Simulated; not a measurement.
**ZrO2: opening a crack plane**

ZrO2, Fm-3m, a = 5.116 Å. This isn't the usual stable structure of the compound. The program: PBE, PAW, 420 eV, Γ-centred 7×7×3 mesh on 9 atoms, Gaussian smearing 0.05 eV; no spin polarisation. One cut on (111) per cell of 9 atoms is opened rigidly by x, between planes of O and O that stand 1.48 Å apart; y is the energy per area (11.333 Å², 1 eV/Å² = 16.02 J/m²).

```tsv
x (Å)	y (J/m²)
0.00	0.000
0.25	0.275
0.50	0.710
0.75	1.068
1.00	1.316
1.50	?
2.00	1.695
3.00	1.757
4.50	1.770
6.00	1.771
```

Problem. Fit the universal binding curve y = W[1 − (1 + x/l) e^(−x/l)] to the other rows, give the peak stress, and predict the missing value.

Solution. Least squares gives W = 1.76 J/m² and l = 0.367 Å. The stress dy/dx peaks at x = l with W/(e l) = 17.6 GPa, for rigid faces. At x = 1.50: x/l = 4.087, y = 1.610 J/m². The run gave 1.586 J/m², so the fit is 0.024 J/m² too high, a small miss on the scale of the series.

Cost: 12 runs of about 2.5 core-minutes in all, on Arm Neoverse N1 (shared hosts).